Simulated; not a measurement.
Crystal: La3AlN.

```
CELL_PARAMETERS angstrom
5.09752 0.00000 0.00000
0.00000 5.09752 0.00000
0.00000 0.00000 5.09752
ATOMIC_POSITIONS crystal
La 0.50000 0.00000 0.50000
La 0.00000 0.50000 0.50000
La 0.50000 0.50000 0.00000
Al 0.00000 0.00000 0.00000
N 0.50000 0.50000 0.50000
```

The cell comes from a database or a generator and needn't be the stable form of this composition.

Base run:

- Program: an electronic-structure code
- Functional: PBEsol
- Potentials or basis: built-in PAW
- Cutoff: 420 eV
- Density cutoff: 1680 eV
- k mesh: 5 × 5 × 5
- Occupations: fermi-dirac, width 0.05 eV
- Spin: no spin polarisation
- Hubbard terms: La f U = 6 eV

Its results: band gap on the k mesh none (metal or under the smearing width); pressure -0.5 GPa.

After a change of settings the same cell gave: band gap on the k mesh none (metal or under the smearing width); pressure 0.0 GPa. Which change was it?
A. hubbard terms from La f U = 6 eV to La f U = 8 eV
B. spin from no spin polarisation to spin-orbit coupling, no magnetisation; hubbard terms from La f U = 6 eV to none; hubbard projectors from ortho-atomic (the default) to none; potential files from those of the base run to others of the same set
C. hubbard terms from La f U = 6 eV to none; hubbard projectors from ortho-atomic (the default) to none
D. hubbard terms from La f U = 6 eV to La f U = 3 eV

A.

Caveats: the magnetic or orbital state may not be the lowest; U without spin polarisation on a metal has little footing; the PAW data sets come from PBE, with cores solved anew for the run's functional, which leaves a small shift of forces and pressure; the density of states is complete only up to the lowest level of the last band computed.

Not every run made on this cell is shown here.

Run times: 12 timed runs behind this (inputs of 5 atoms) took 2.5 to 86 s of wall time each (median 3.5 s), on 2 threads of various Arm Neoverse and Intel Xeon processors. For example: PBEsol band structure with spin-orbit coupling, 86 s. Launch command: `dft run input.yaml --threads 2 --pin off --max-ram 5632MiB --backend cpu --events-out ev --progress --plain --runs-dir out`. The hosts were shared with other jobs. The program was a development build.
